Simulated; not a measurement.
# Ti3Sn: one candidate of a structure search

Aim: relax a trial structure of Ti3Sn and see where it ends.

Method: DFT PBE, scalar-relativistic, plane waves, PAW.

1 further run of the same task is left out (it didn't finish).

**Experimental background.**

“A New Reversible Phase Transformation of Intermetallic Ti3Sn”, 2019, pmc:6695773 quotes, for a bulk crystal of Ti3Sn: lattice constant a 5.916 ± 0.004 Å; lattice constant c 4.764 ± 0.004 Å.

How close the calculation comes is told below.

**1. Starting point**

The structure is hexagonal, space group P6_3/mmc (No. 194). Conventional cell: a = 5.912 Å, b = 5.912 Å, c = 4.756 Å, α = 90.00°, β = 90.00°, γ = 120.00°. Ti (site symmetry mm2) has 8 Ti at 2.91 to 3.00 Å and 4 Sn at 2.94 to 2.96 Å as nearest neighbours. Sn (site symmetry -6m2) has 12 Ti at 2.94 to 2.96 Å as nearest neighbours.

Structure file:

```cif
data_structure
_symmetry_space_group_name_H-M 'P6_3/mmc'
_symmetry_Int_Tables_number 194
_cell_length_a 5.9122
_cell_length_b 5.9122
_cell_length_c 4.7562
_cell_angle_alpha 90.000
_cell_angle_beta 90.000
_cell_angle_gamma 120.000
_cell_volume 143.98
loop_
_atom_site_label
_atom_site_type_symbol
_atom_site_symmetry_multiplicity
_atom_site_Wyckoff_symbol
_atom_site_fract_x
_atom_site_fract_y
_atom_site_fract_z
_atom_site_occupancy
Ti1 Ti 6 h 0.16425 0.32850 0.75000 1
Sn1 Sn 2 c 0.66667 0.33333 0.75000 1
```

The start is a polymorph listed in a database, not an invented cell.

**2. A first look at the guess**

Contents of input.yaml:

```yaml
crystal:
  lattice:
    - [5.912182, 0.0, 0.0]
    - [-2.956091, 5.12009981, 0.0]
    - [0.0, 0.0, 4.75622177]
  atoms:
    - { symbol: Ti, position: [0.164251, 0.328502, 0.75] }
    - { symbol: Ti, position: [0.671498, 0.835749, 0.75] }
    - { symbol: Ti, position: [0.164251, 0.835749, 0.75] }
    - { symbol: Ti, position: [0.835749, 0.671498, 0.25] }
    - { symbol: Ti, position: [0.328502, 0.164251, 0.25] }
    - { symbol: Ti, position: [0.835749, 0.164251, 0.25] }
    - { symbol: Sn, position: [0.66666667, 0.33333333, 0.75] }
    - { symbol: Sn, position: [0.33333333, 0.66666667, 0.25] }
basis:
  ecutwfc: 420
kpoints:
  mp_grid: { grid: [3, 3, 4] }
hamiltonian:
  xc: pbe
scf:
  occupations: { method: gaussian, width: 0.1 }
  lower_state_search: "off"
output:
  forces: true
  stress: true
  eigenvalues: true
```

Run with:

```
$ dft run input.yaml --threads 1 --pin off --max-ram 2560MiB --backend cpu --events-out ev --progress --plain --runs-dir out
```

Log, cut to the lines that bear on the results:

```text
Warning: RAYON_NUM_THREADS=1 ignored (pool sized by the plan → 1); use --threads N
[...]
Pseudopotentials: kind: paw
Pseudopotential: Ti, paw, valence charge 12, recommended cutoff 420 eV (normal), Ti.paw
Pseudopotential: Sn, paw, valence charge 14, recommended cutoff 420 eV (normal), Sn.paw
Functional definition: PBE
[...]
Crystal: 8 atoms, lattice volume = 143.975 Å³
Basis set: ecut = 420 eV, 2811 PW (Γ), exchange–correlation on 80×80×64 points (8 copies of the dense FFT grid, shifted against one another)
Bands: 60, of which v1, the nominal top of the filled ones, is band 50 counted from 1 (49 counted from 0)
Symmetry: 24 space group operations
Space group: P63/mmc (ITA 194), of the structure as read, at distance tolerance 5.2e-5 Å
k-points: 9 of 36
[...]
SCF iter   1: F=—  HF=-27048.788748 eV  |F-HF|=—  |Δ(HF+E_count)|=         —  Δρ=5.27e-3  dr2=1.99e-2  ethr=1.77e-3  ⟨swp⟩=7.1  Hψ=2170  notcnv=0
[...]
SCF iter   7: F=-27048.784760 eV  HF=-27048.784760 eV  |F-HF|=8.57e-9  |Δ(HF+E_count)|=   4.97e-9  Δρ=3.11e-6  dr2=1.41e-8  ethr=1.00e-10  ⟨swp⟩=9.9  Hψ=2037  notcnv=0
[...]
SCF converged after 7 iterations
Free energy (F): -27048.784760 eV
[...]
E sigma→0 (E₀):  -27048.755211 eV
Entropy (-TS):   -0.059098 eV (-7.387 meV/atom)
Fermi energy:    14.077459 eV
[...]
--- Forces (eV/Å), atoms counted from 1 ---
  atom   1  Ti     0.00000000     0.02939712     0.00000000
  atom   2  Ti    -0.02545865    -0.01469856    -0.00000000
  atom   3  Ti     0.02545865    -0.01469856    -0.00000000
  atom   4  Ti    -0.00000000    -0.02939712     0.00000000
  atom   5  Ti     0.02545865     0.01469856     0.00000000
  atom   6  Ti    -0.02545865     0.01469856     0.00000000
  atom   7  Sn     0.00000000    -0.00000000    -0.00000000
  atom   8  Sn    -0.00000000     0.00000000     0.00000000
[...]
--- Stress (GPa, compression-positive) ---
        0.702738       0.000000       0.000000
        0.000000       0.702738       0.000000
        0.000000       0.000000      -0.444327
  P = ⅓ Tr σ = 0.3204 GPa (3.204 kbar)
--- Band table (eV; the first three rows and the last of 9) ---
[...]
```

Wall time 4.4 s (1 thread of Arm Neoverse V2, shared host); peak memory 0.41 GiB.

From the probe: pressure 0.3 GPa, largest force 0.03 eV/Å, gap on this mesh none (metal). The coarse relaxation is skipped.

**3. Spin check on a coarse mesh**

Contents of input.yaml:

```yaml
crystal:
  lattice:
    - [5.912182, 0.0, 0.0]
    - [-2.956091, 5.12009981, 0.0]
    - [0.0, 0.0, 4.75622177]
  atoms:
    - { symbol: Ti, position: [0.164251, 0.328502, 0.75], spin: 1.0 }
    - { symbol: Ti, position: [0.671498, 0.835749, 0.75], spin: 1.0 }
    - { symbol: Ti, position: [0.164251, 0.835749, 0.75], spin: 1.0 }
    - { symbol: Ti, position: [0.835749, 0.671498, 0.25], spin: 1.0 }
    - { symbol: Ti, position: [0.328502, 0.164251, 0.25], spin: 1.0 }
    - { symbol: Ti, position: [0.835749, 0.164251, 0.25], spin: 1.0 }
    - { symbol: Sn, position: [0.66666667, 0.33333333, 0.75] }
    - { symbol: Sn, position: [0.33333333, 0.66666667, 0.25] }
basis:
  ecutwfc: 420
kpoints:
  mp_grid: { grid: [3, 3, 4] }
hamiltonian:
  xc: pbe
scf:
  occupations: { method: gaussian, width: 0.1 }
  lower_state_search: "off"
output:
  forces: true
  stress: true
  eigenvalues: true
  populations: true
magnetization:
  spin_polarized: true
```

Run with:

```
$ dft run input.yaml --threads 1 --pin off --max-ram 2560MiB --backend cpu --events-out ev --progress --plain --runs-dir out
```

Log, cut to the lines that bear on the results:

```text
[...]
SCF converged after 18 iterations
Magnetization: 0.0000 μB (50.0000 up, 50.0000 down)
Absolute magnetization: 0.0000 μB (∫|ρ↑−ρ↓|, with the PAW one-centre terms)
Spin contamination: 0.0000 ħ² per cell (⟨S²⟩ above its minimum at these occupations)
[...]
Free energy (F): -27048.784760 eV
[...]
E sigma→0 (E₀):  -27048.755211 eV
Entropy (-TS):   -0.059098 eV (-7.387 meV/atom)
Fermi energy:    14.077461 eV
[...]
--- Forces (eV/Å), atoms counted from 1 ---
  atom   1  Ti     0.00000000     0.02936773     0.00000000
  atom   2  Ti    -0.02543320    -0.01468387    -0.00000000
  atom   3  Ti     0.02543320    -0.01468387    -0.00000000
  atom   4  Ti    -0.00000000    -0.02936773     0.00000000
  atom   5  Ti     0.02543320     0.01468387     0.00000000
  atom   6  Ti    -0.02543320     0.01468387     0.00000000
  atom   7  Sn     0.00000000    -0.00000000    -0.00000000
  atom   8  Sn    -0.00000000     0.00000000     0.00000000
[...]
--- Stress (GPa, compression-positive) ---
        0.702722       0.000000       0.000000
        0.000000       0.702722       0.000000
        0.000000       0.000000      -0.444381
  P = ⅓ Tr σ = 0.3204 GPa (3.204 kbar)
--- Band table (eV; the first three rows and the last of 18) ---
[...]
--- Löwdin populations: 8 sites ---
  site symbol       q [e]    m [muB]
     0     Ti     11.6667     0.0000
     1     Ti     11.6667     0.0000
     2     Ti     11.6667     0.0000
     3     Ti     11.6667     0.0000
     4     Ti     11.6667     0.0000
     5     Ti     11.6667     0.0000
     6     Sn     14.6436    -0.0000
     7     Sn     14.6436    -0.0000
  spilling = 0.007129 (of n_electrons = 100.000000)
```

It took 22 s on 1 thread of Arm Neoverse V2, shared host; peak memory 0.49 GiB.

Site by site:

| atom | Löwdin electrons |
| --- | --- |
| Ti1 | 11.67 |
| Ti2 | 11.67 |
| Ti3 | 11.67 |
| Ti4 | 11.67 |
| Ti5 | 11.67 |
| Ti6 | 11.67 |
| Sn7 | 14.64 |
| Sn8 | 14.64 |

The Löwdin counts miss 0.71 of the 100 electrons, which the atomic orbitals do not span, so they are no charges.

The same cell is solved with trial moments on Ti. The largest site moment that stays is 0.00 μB and the cell's total 0.00 μB. The workflow keeps spin only above 0.25 μB on a site, so the next run goes without spin.

**4. Final relaxation**

Contents of input.yaml:

```yaml
crystal:
  lattice:
    - [5.912182, 0.0, 0.0]
    - [-2.956091, 5.12009981, 0.0]
    - [0.0, 0.0, 4.75622177]
  atoms:
    - { symbol: Ti, position: [0.164251, 0.328502, 0.75] }
    - { symbol: Ti, position: [0.671498, 0.835749, 0.75] }
    - { symbol: Ti, position: [0.164251, 0.835749, 0.75] }
    - { symbol: Ti, position: [0.835749, 0.671498, 0.25] }
    - { symbol: Ti, position: [0.328502, 0.164251, 0.25] }
    - { symbol: Ti, position: [0.835749, 0.164251, 0.25] }
    - { symbol: Sn, position: [0.66666667, 0.33333333, 0.75] }
    - { symbol: Sn, position: [0.33333333, 0.66666667, 0.25] }
basis:
  ecutwfc: 420
kpoints:
  mp_grid: { grid: [6, 6, 8] }
hamiltonian:
  xc: pbe
scf:
  occupations: { method: gaussian, width: 0.1 }
output:
  forces: true
  stress: true
  eigenvalues: true
  write_density: true
  write_potential: true
  elf: true
  volumetric_format: npy
relax:
  adjacent_minimum: "off"
  f_tol: 0.01
  max_steps: 80
  cell: { stress_tol: 0.05 }
```

Run with:

```
$ dft run input.yaml --threads 1 --pin off --max-ram 2560MiB --backend cpu --events-out ev --progress --plain --runs-dir out
```

Log, cut to the lines that bear on the results:

```text
Warning: RAYON_NUM_THREADS=1 ignored (pool sized by the plan → 1); use --threads N
[...]
[... 4 set-up lines as earlier in the session ...]
[...]
Crystal: 8 atoms, lattice volume = 143.975 Å³
Basis set: ecut = 420 eV, 2811 PW (Γ), exchange–correlation on 80×80×64 points (8 copies of the dense FFT grid, shifted against one another)
Bands: 60, of which v1, the nominal top of the filled ones, is band 50 counted from 1 (49 counted from 0)
[... 2 set-up lines as earlier in the session ...]
k-points: 35 of 288
[...]
SCF iter   1: F=—  HF=-27048.825092 eV  |F-HF|=—  |Δ(HF+E_count)|=         —  Δρ=4.26e-3  dr2=1.42e-2  ethr=1.77e-3  ⟨swp⟩=7.3  Hψ=8635  notcnv=0
[...]
--- Relaxed structure (3 steps of the walk, 2 accepted, 1 SCFs on fresh bases) ---
  F+E_penalty+E_count = -27048.82271561 eV   max|allowed force component| = 7.530e-4 eV/Å   (the final SCF, on the basis selected at the relaxed cell)
  cell:  # Å, volume = 144.3188 Å³
    - [5.916994270194064, -1.4483301858017885e-34, 1.0862476393513415e-34]
    - [-2.958497135097032, 5.124267352035025, 1.4864981792420214e-19]
    - [8.738625885949446e-35, 1.3808549184237343e-19, 4.759812987462472]
  atoms:
    - { symbol: Ti, position: [0.1639483018537301, 0.3278966037074602, 0.75] }
    - { symbol: Ti, position: [0.6721033962925399, 0.8360516981462699, 0.75] }
    - { symbol: Ti, position: [0.16394830185373016, 0.8360516981462699, 0.75] }
    - { symbol: Ti, position: [0.8360516981462699, 0.6721033962925399, 0.25] }
    - { symbol: Ti, position: [0.3278966037074602, 0.1639483018537301, 0.25] }
    - { symbol: Ti, position: [0.8360516981462698, 0.1639483018537301, 0.25] }
    - { symbol: Sn, position: [0.6666666666666666, 0.33333333333333337, 0.75] }
    - { symbol: Sn, position: [0.33333333333333337, 0.6666666666666666, 0.25] }
```

Run time: 80 s. Hardware: 1 thread of Arm Neoverse V2, shared host; peak memory 0.55 GiB.

Step by step:

| step | energy from step 1 (eV/cell) | largest force component (eV/Å) | pressure (GPa) | volume (Å³) |
| --- | --- | --- | --- | --- |
| 1 | 0.0000 | 0.0258 | 0.27 | 143.98 |
| 2 | 0.0009 | 0.0254 | -0.49 | 144.95 |
| 3 | -0.0005 | 0.0007 | 0.00 | 144.32 |
| 4 | -0.0005 | 0.0008 | 0.00 | 144.32 |

Step 1 is the start. Step 4 repeats the geometry before it on a plane-wave basis chosen anew for that cell, so its energy need not be comparable with the rows above. Step 2 was tried and not accepted.

|  | before | after | change |
| --- | --- | --- | --- |
| a (Å) | 5.912 | 5.917 | +0.1 % |
| b (Å) | 5.912 | 5.917 | +0.1 % |
| c (Å) | 4.756 | 4.760 | +0.1 % |
| volume (Å³/atom) | 18.00 | 18.04 | +0.2 % |
| shortest distance (Å) | 2.913 | 2.910 | -0.1 % |
| space group (0.01 Å) | P6_3/mmc | P6_3/mmc | same |

Forces and stress were held to the start's 24 operations: a distortion of lower symmetry was not tested.

Density in a lattice plane of the grid's cell (edges 5.92 and 5.92 Å, at 0.250 of the third edge), which holds Ti and Sn.

Values in e/Å³, 12 rows by 12 columns:
```
 0.19  0.20  0.22  0.22  0.22  0.26  0.26  0.22  0.21  0.22  0.20  0.19
 0.44  0.22  0.21  0.29  0.56  0.93  0.56  0.29  0.21  0.22  0.44  0.87
 0.80  0.22  0.29  1.14  5.71  5.23  0.93  0.29  0.21  1.10  6.03  5.75
 0.34  0.22  0.56  5.71 16.72  5.71  0.56  0.22  0.34  5.45 10.22  5.45
 0.17  0.26  0.93  5.23  5.71  1.13  0.26  0.18  0.67  4.87  5.16  0.93
 0.16  0.26  0.56  0.93  0.56  0.26  0.16  0.17  0.37  0.65  0.37  0.17
 0.17  0.22  0.29  0.29  0.22  0.18  0.17  0.18  0.22  0.22  0.19  0.17
 0.34  0.21  0.21  0.21  0.34  0.67  0.37  0.22  0.20  0.22  0.37  0.67
 0.80  0.22  0.22  1.10  5.45  4.87  0.65  0.22  0.22  0.89  5.16  5.20
 0.44  0.20  0.44  6.03 10.22  5.16  0.37  0.19  0.37  5.16 10.22  6.03
 0.19  0.19  0.87  5.75  5.45  0.93  0.17  0.17  0.67  5.20  6.03  1.20
 0.16  0.19  0.44  0.80  0.34  0.17  0.16  0.17  0.34  0.80  0.44  0.19
```
Columns run along the first of these edges and rows up along the second, over one cell in 12 and 12 even steps from the bottom left corner. Atoms in the plane (fractional): Ti at (0.84, 0.67), Ti at (0.33, 0.16), Ti at (0.84, 0.16), Sn at (0.33, 0.67).

ELF in the same plane.

Ten even steps from '0' (0.00) to '9' (0.67):
```
333222222456653212222333
124555556555566555543211
224677755444456777532333
423687543333456874247998
523665320002456632588799
314644200002456314860178
125542000013454127820485
145442000134552149967962
355443222445642148888522
566544444566532224442223
345655555543334333333333
125677764211235677664321
113687521233235899642332
213674225897335896336886
524542588898435753589888
424325961278435425871279
223238720596234238820487
132159857972233259856972
332158987422332137899622
432134531124542113553123
```
Columns run along the first of these edges and rows up along the second, over one cell in 24 and 20 even steps from the bottom left corner. Atoms in the plane (fractional): Ti at (0.84, 0.67), Ti at (0.33, 0.16), Ti at (0.84, 0.16), Sn at (0.33, 0.67).

Both are smooth fields of the valence electrons: close to the nuclei they are not physical.

Maxima of ELF outside the ion cores: 0.73 between the atoms, 2.1 Å from Ti; 0.49 beside Sn, off the lines to its neighbours, 1.6 Å from Sn.

**5. What came out**

```
                              quantity                                                                       value
symmetry at the end (tolerance 0.05 Å)                                              space group P6_3/mmc (No. 194)
                     conventional cell  a = 5.917 Å, b = 5.917 Å, c = 4.760 Å, α = 90.00°, β = 90.00°, γ = 120.00°
                                volume                                                               18.04 Å³/atom
     energy over the elements, grey Sn                                                               -0.30 eV/atom
                       gap on the mesh                                                                none (metal)
```

In words: The space group P6_3/mmc (No. 194) is kept, at nearly the size of the first guess. It lies below the elements, which doesn't yet make it stable: competing phases were not computed in this session. No finished test with a distortion of lower symmetry is shown, so the end may be a saddle point. Other magnetic orders were not searched. A measured lattice constant a of Ti3Sn is 5.916 Å (quoted in “A New Reversible Phase Transformation of Intermetallic Ti3Sn”, 2019, pmc:6695773); the calculated 5.917 Å misses it by 0.0 %. That is the cell relaxed with PBE. A measured lattice constant c of Ti3Sn is 4.764 Å (quoted in “A New Reversible Phase Transformation of Intermetallic Ti3Sn”, 2019, pmc:6695773); the calculated 4.760 Å misses it by -0.1 %. The calculation is for a static lattice.
